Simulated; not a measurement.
# LaGdYCd3Pd3: the cost of one run

Program: an electronic-structure code. Level of theory: DFT PBE, scalar-relativistic, plane waves, PAW. These are calculated values, not measurements.

1 further run of the same task is left out (set aside as unsound or not needed). Runs told in other sessions of the task aren't counted.

## Step 1: Starting point

The cell holds 18 atoms (Cd6Gd2La2Pd6Y2): a = 7.694 Å, b = 7.694 Å, c = 8.058 Å, α = 90.00°, β = 90.00°, γ = 120.00°.

The coordinates of this cell stand in the input of its own run.

The host was relaxed before at PBE: a = 7.668 Å, b = 7.668 Å, c = 3.982 Å, α = 90.00°, β = 90.00°, γ = 120.00° (conventional cell), 22.526 Å³/atom.

Earlier runs gave the end members, each relaxed in this structure and run in this supercell:

```
all sites taken by  free energy (eV)  volume (Å³/atom)  gap on the mesh (eV)
                Gd       -147369.419            22.526                 metal
                La       -128876.775            24.342                 metal
                 Y       -114468.316            22.028                 metal
```

## Step 2: 2 Gd, 2 La, 2 Y, cell and atoms relaxed

The input, input.yaml:

```yaml
crystal:
  lattice:
    - [-3.8470974182, 6.6633681901, 0.0]
    - [-3.8470974183, -6.6633681901, 0.0]
    - [0.0, 0.0, 8.0582071883]
  atoms:
    - { symbol: Gd, position: [0.4059365717, 0.4073442017, 0.0023281536], spin: -7.0 }
    - { symbol: La, position: [0.4060682957, 0.4079953696, 0.4963392463] }
    - { symbol: Gd, position: [1.0015117349, 0.5960334709, 0.5019713444], spin: -7.0 }
    - { symbol: La, position: [0.9972682324, 0.5892920851, 0.001743757] }
    - { symbol: "Y", position: [0.5929412647, 1.000025674, -0.0023189737] }
    - { symbol: "Y", position: [0.5977336864, 0.9990749812, 0.503319403] }
    - { symbol: Cd, position: [0.7421912317, 0.7438754472, 0.25017705] }
    - { symbol: Cd, position: [0.7430102493, 0.7437242816, 0.7472326399] }
    - { symbol: Cd, position: [0.9973429994, 0.2532059899, 0.2511601397] }
    - { symbol: Cd, position: [0.9980984621, 0.254834126, 0.7533061198] }
    - { symbol: Cd, position: [0.2548037882, 1.0001304844, 0.2536513832] }
    - { symbol: Cd, position: [0.2526160036, 1.002841444, 0.7470606224] }
    - { symbol: Pd, position: [-0.0013077638, -0.0021201232, 0.0002110414] }
    - { symbol: Pd, position: [-0.0005784228, 0.0027550181, 0.5014192428] }
    - { symbol: Pd, position: [0.6628235524, 0.3301139328, 0.2503773853] }
    - { symbol: Pd, position: [0.6618247505, 0.3294033836, 0.7509833893] }
    - { symbol: Pd, position: [0.3332159937, 0.6684874448, 0.2527083624] }
    - { symbol: Pd, position: [0.3366335932, 0.6679958704, 0.7519247836] }
basis:
  ecutwfc: 420
kpoints:
  mp_grid: { grid: [3, 3, 4] }
hamiltonian:
  xc: pbe
scf:
  occupations: { method: gaussian, width: 0.05 }
  lower_state_search: "off"
output:
  forces: true
  stress: true
  eigenvalues: true
  populations: true
  hubbard: { sites: [{ species: Gd, l: f }] }
  write_density: true
  write_potential: true
  elf: true
  volumetric_format: npy
magnetization:
  spin_polarized: true
relax:
  adjacent_minimum: "off"
  f_tol: 0.03
  max_steps: 45
  cell: { stress_tol: 0.2 }
```

Run with:

```
$ dft run input.yaml --threads 8 --pin off --max-ram 14336MiB --backend cpu --events-out ev --progress --plain --runs-dir out
```

Q: Estimate wall time and peak memory on 8 threads of Intel Xeon Platinum 8259CL at 2.50GHz (Skylake/Cascade Lake), shared host.

About 6 min, with a peak of 4.6 GiB.
